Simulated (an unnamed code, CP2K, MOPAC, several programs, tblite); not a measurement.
Energy against volume for B2O3 (Cmc2_1) from a database structure, at fixed shape and fractional coordinates, computed by several methods (PBE and r2SCAN, where shown, with plane waves in the unnamed code); the cell shown is that of r2SCAN. With free coordinates or axes held, a curve is too stiff, and on another method's shape its minimum isn't the method's own volume. It is orthorhombic, Cmc2_1 (No. 36); conventional cell a = 7.808 Å, b = 4.617 Å, c = 4.132 Å, 7.45 Å³ an atom. B has 4 O at 1.38–1.51 Å; O has 2 B at 1.38 Å; O has 3 B at 1.49–1.51 Å. No spin polarisation and no zero-point or thermal motion. Energies count from each curve's lowest point; fits are third-order Birch-Murnaghan.

```
B O
1.0
     3.90416   -2.30845    0.00000
     3.90416    2.30845    0.00000
     0.00000    0.00000    4.13202
B O
4 6
Direct
  0.32418 0.00592 0.43220
  0.67582 0.99408 0.93220
  0.00592 0.32418 0.93220
  0.99408 0.67582 0.43220
  0.24535 0.75465 0.49971
  0.75465 0.24535 0.99971
  0.66049 0.92124 0.58165
  0.33951 0.07876 0.08165
  0.92124 0.66049 0.08165
  0.07876 0.33951 0.58165
```

light PBE (260 eV, its own mesh), on the shape of the cell shown:

| V (Å³/atom) | E (meV/atom) |
| --- | --- |
| 6.852 | 125.59 |
| 7.150 | 74.43 |
| 7.448 | 20.11 |
| 7.746 | 2.37 |
| 8.044 | 0.00 |
| 8.342 | 21.45 |

The points scatter about a smooth fit, as a low cutoff and a light mesh can make them, so no fit is quoted.

GFN1-xTB (tblite), on the shape of the cell shown, as a cluster of 80 atoms at the zone centre:

| V (Å³/atom) | E (meV/atom) |
| --- | --- |
| 6.554 | 220.96 |
| 7.001 | 78.33 |
| 7.448 | 11.08 |
| 7.895 | 0.00 |
| 8.342 | 31.04 |

V₀ = 7.77 Å³ an atom and B₀ = 282 GPa.

PBE/SZV (CP2K), on the shape of the cell shown:
```csv
V (Å³/atom),E (meV/atom)
6.554,462.34
7.001,243.09
7.448,104.99
7.895,28.74
8.342,0.00
```
The lowest point is an end point, so the minimum isn't bracketed.

**Question.** PM7 (MOPAC), on the shape of the cell shown, as a cluster of 80 atoms at the zone centre, gives
```tsv
V (Å³/atom)	E (meV/atom)
6.554	200.83
7.001	57.84
7.448	0.00
7.895	2.82
8.342	52.22
```
What equilibrium volume and bulk modulus follow?

**Answer.** V₀ = 7.64 Å³ an atom and B₀ = 330 GPa.

**Question.** GFN2-xTB (tblite), on the shape of the cell shown, as a cluster of 80 atoms at the zone centre, gives
```
V (Å³/atom)  E (meV/atom)
      6.554        185.43
      7.001         63.12
      7.448          6.92
      7.895          0.00
      8.342         30.15
```
What equilibrium volume and bulk modulus follow?

**Answer.** V₀ = 7.74 Å³ an atom and B₀ = 252 GPa.

Wall times, where recorded: PBE single point in the unnamed code (6 runs, 10 atoms), 0.75 to 1.3 s each on 2 threads. They ran on Arm Neoverse V1. The hosts were shared, so the times are rough. The unnamed code was a development build.
